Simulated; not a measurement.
## PBEsol volumes against measured ones

Plane waves and PAW to 420 eV, scalar-relativistic (no spin–orbit coupling). k-meshes: ThB2Ru3 6×6×8, ThGa2 10×10×10, ThP 8×8×8, ThSi2Au2 8×8×8. Gaussian smearing of 0.05 eV, spin: none. Each cell was relaxed to zero pressure and fitted.

| compound | space group | measured volume (Å³/atom) |
| --- | --- | --- |
| ThB2Ru3 | P6/mmm | 13.54 |
| ThGa2 | I4_1/amd | 21.95 |
| ThP | Fm-3m | 24.73 |
| ThSi2Au2 | I4/mmm | 19.09 |

How far off is PBEsol?


```json
{"compound": "ThB2Ru3", "computed V0 (Å³/atom)": "13.24", "error (%)": "-2.2", "B0 (GPa)": "250"}
{"compound": "ThGa2", "computed V0 (Å³/atom)": "21.56", "error (%)": "-1.7", "B0 (GPa)": "105"}
{"compound": "ThP", "computed V0 (Å³/atom)": "24.42", "error (%)": "-1.3", "B0 (GPa)": "121"}
{"compound": "ThSi2Au2", "computed V0 (Å³/atom)": "18.70", "error (%)": "-2.0", "B0 (GPa)": "144"}
```

Over these 4 crystals the mean error is -1.8 % and the mean absolute one 1.8 %. The measured cells are mostly at room temperature, the calculation at zero kelvin without zero-point motion; part of the error can come from the PAW datasets, made for PBE, and from the spin–orbit coupling left out. Runs with a U, poor fits and states in doubt are left out.

Caveats: the cell was built from a structure type's sites at the measured volume (ThP, ThSi2Au2).

Wall times, where recorded: PBEsol single point (6 runs, 2 atoms), 1.1 to 1.2 s each on 4 threads of Arm Neoverse N1; PBEsol fixed-volume relaxation (18 runs, 5 to 6 atoms), 2.8 to 21 s each on 8 threads of Arm Neoverse V1. Each time covers all that its run computed. The hosts were shared, and the program was a development build.
